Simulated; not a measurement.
YS: one input, then a changed one

The geometry is COD entry 1539528, unchecked; take it as a test cell. The listed cell was then made from it by scaling, straining or moving an atom.

First run: DFT, PBE, all-electron LAPW, scalar-relativistic.

Command: `dft run input.yaml --threads 1 --pin off --max-ram 2048MiB --backend cpu --events-out ev --progress --plain --runs-dir out` The run took about 16 s on 1 thread of a shared machine.

```yaml
crystal:
  lattice:
    - [0.0, 2.7159344687, 2.7159344687]
    - [2.7159344687, 0.0, 2.7159344687]
    - [2.7159344687, 2.7159344687, 0.0]
  atoms:
    - { symbol: "Y", position: [0.5, 0.5, 0.5] }
    - { symbol: S, position: [0.0, 0.0, 0.0] }
kpoints:
  mp_grid: { grid: [8, 8, 8] }
scf:
  occupations: { method: fermi_dirac, width: 0.02 }
hamiltonian:
  xc: pbe
  pseudopotentials: { kind: all_electron, lapw: { basis_error: 0.001 } }
output:
  forces: true
  stress: true
relax:
  f_tol: 0.005
  max_steps: 80
  cell: {}
```

Result: converged; relaxed volume 21.147 Å³/atom; 28 SCF iterations in all.

Spin polarisation is left out, and whether a magnetic state lies lower isn't shown here.

The input is then changed:

```diff
@@ -14,4 +14,6 @@
   xc: pbe
   pseudopotentials: { kind: all_electron, lapw: { basis_error: 0.001 } }
+  dispersion: d3bjatm
+  hubbard: { sites: [{ species: "Y", l: d, u_eff: 4.0 }], double_counting: fll }
 output:
   forces: true
@@ -21,3 +23,5 @@
   max_steps: 80
   cell: {}
+basis:
+  xc_grid: 3
```

Q: Predict the outcome of the changed run.

A: It converged; relaxed volume 21.703 Å³/atom; 31 SCF iterations in all.
